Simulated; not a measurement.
MgTi4P6O24: 17O NMR of the central transition

Cell: a computed structure from the Materials Project (it need not be an observed phase), taken as it stands.

```cif
data_MgTi4P6O24
_symmetry_space_group_name_H-M 'R-3:H'
_symmetry_Int_Tables_number 148
_cell_length_a 8.6552
_cell_length_b 8.6552
_cell_length_c 20.9260
_cell_angle_alpha 90.000
_cell_angle_beta 90.000
_cell_angle_gamma 120.000
loop_
_atom_site_label
_atom_site_type_symbol
_atom_site_symmetry_multiplicity
_atom_site_Wyckoff_symbol
_atom_site_fract_x
_atom_site_fract_y
_atom_site_fract_z
Mg Mg 3 b 0.0000 0.0000 0.5000
Ti2 Ti 6 c 0.0000 0.0000 0.6468
Ti3 Ti 6 c 0.0000 0.0000 0.1333
P P 18 f 0.0490 0.6756 0.4204
O12 O 18 f 0.8173 0.0100 0.6919
O15 O 18 f 0.4753 0.1562 0.5212
O24 O 18 f 0.9728 0.1562 0.5766
O27 O 18 f 0.6450 0.1362 0.4171
```

One atom of each set is listed; the run and its k-mesh use a cell of 35 atoms with edges of 8.58, 8.58, 8.58 Å.

Computed with an electronic-structure code: DFT, r2SCAN, plane waves and PAW, scalar-relativistic, 500 eV cutoff, Γ-centred 3×3×3 k-points, Fermi–Dirac smearing 0.02 eV.

17O has I = 5/2 and Q = -25.58 mb (Pyykkö 2018); at 16.4 T its Larmor frequency is ν₀ = 94.7 MHz. Only the quadrupole interaction is simulated: positions count from each site's isotropic chemical shift, and J coupling is left out, as are shift anisotropy and dipolar coupling, which fast spinning averages.

**Question.** Give C_Q, η, the quadrupolar product P_Q = |C_Q|(1 + η²/3)^½, the second-order isotropic shift and the breadth of the pattern (fast magic-angle spinning) for each O site.

**Answer.** 

```
site                                    first shell  C_Q (MHz)     η  P_Q (MHz)  δ_QIS (ppm)  breadth (kHz)
 O12      1 P at 1.56 Å, 1 Ti at 1.88 Å, angle 154°      -6.20  0.07       6.21        -25.8           5.35
 O15      1 P at 1.52 Å, 1 Ti at 1.96 Å, angle 162°      -6.27  0.08       6.28        -26.4           5.49
 O24  1 P at 1.56 Å, 1 Ti at 2.09 Å, 1 Mg at 2.18 Å      -5.99  0.62       6.36        -27.1           5.93
 O27      1 P at 1.53 Å, 1 Ti at 1.92 Å, angle 145°      -5.98  0.16       6.00        -24.1           5.11
```

δ_QIS = −(ν_Q²/30ν₀²)[I(I+1) − 3/4](1 + η²/3) × 10⁶ ppm with ν_Q = 3|C_Q|/[2I(2I−1)]; it falls as 1/B₀² in ppm, and the breadth as 1/B₀ in kHz.

At O12 and O27 V_zz points along the shorter of its two bonds, to P (within 7°) in each case. At O15 V_zz points along the line of its two bonds (within 5°). At O24 V_zz points along its shortest bond, to P (within 2°).

At this cell the principal stresses reach 5 GPa in size with r2SCAN, which can matter for small gradients. The largest force is 0.4 eV/Å, so the atoms aren't at the calculated equilibrium and relaxing them would move these values.

Cost: the run behind this (35 atoms in its input) took 60 s of wall time on one thread of Intel Xeon 6975P-C (Granite Rapids). Launch command: `dft run input.yaml --threads 1 --pin off --max-ram 2560MiB --backend cpu --events-out ev --progress --plain --runs-dir out`. The host was shared, so the time is rough. The program was a development build.
